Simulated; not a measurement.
How much do the gradients of RbAlH₈N₄ depend on the method?

Cell: a computed structure from the Materials Project (it need not be an observed phase), atoms as given.

Space group P4/n:1 (No. 85); a = 7.9792, c = 5.1341 Å.

| site | Wyckoff | site symmetry | x | y | z |
| --- | --- | --- | --- | --- | --- |
| Rb | 2c | 4.. | 0.0000 | 0.5000 | 0.6240 |
| Al | 2a | -4.. | 0.5000 | 0.5000 | 0.0000 |
| H5 | 8g | 1 | 0.2144 | 0.5267 | 0.1406 |
| H6 | 8g | 1 | 0.4597 | 0.3299 | 0.6045 |
| N | 8g | 1 | 0.4721 | 0.6837 | 0.7731 |

One atom of each set is listed.

First run. Level of theory: DFT, PBE, plane waves and PAW, scalar-relativistic, 420 eV cutoff, Γ-centred 4×4×6 k-points, Fermi–Dirac smearing 0.02 eV.

```json
{"site": "Rb", "V_zz (10²¹ V/m²)": "2.23", "η": "0.00"}
{"site": "Al", "V_zz (10²¹ V/m²)": "-1.01", "η": "0.00"}
{"site": "H5", "V_zz (10²¹ V/m²)": "3.80", "η": "0.11"}
{"site": "H6", "V_zz (10²¹ V/m²)": "3.50", "η": "0.12"}
{"site": "N", "V_zz (10²¹ V/m²)": "-6.87", "η": "0.79"}
```

Second run. The same atoms and settings, except that the functional is r2SCAN and the cutoff is 500 eV.

Problem. Given the first result, estimate the second.

Solution. 

| site | V_zz | η | change of V_zz |
| --- | --- | --- | --- |
| Rb | 2.12 | 0.00 | -0.11 |
| Al | -1.03 | 0.00 | -0.02 |
| H5 | 3.77 | 0.12 | -0.03 |
| H6 | 3.46 | 0.13 | -0.04 |
| N | -7.17 | 0.80 | -0.30 |

The largest change of V_zz is on N, from -6.87 to -7.17. In per cent, |V_zz| changes by -5 on Rb, +3 on Al, -1 on H, +4 on N (all sites that start above 0.5).

Without spin–orbit coupling (the program notes it for Rb) the gradients can shift by some per cent, and by up to a factor of two, as the program warns.
For the second run: The largest force is 0.4 eV/Å, so the atoms aren't at the calculated equilibrium and relaxing them would move these values. With these PAW files V_zz is typically within 2 to 3 % of all-electron values, but misses above 10 % occur on Al.

Time and hardware: of two timed runs behind this (inputs of 28 atoms), the shorter took 28 s of wall time and the longer 52 s, on one thread of Intel Xeon 6975P-C (Granite Rapids). Launch command: `dft run input.yaml --threads 1 --pin off --max-ram 2560MiB --backend cpu --events-out ev --progress --plain --runs-dir out`. The hosts were shared, and the program was a development build.
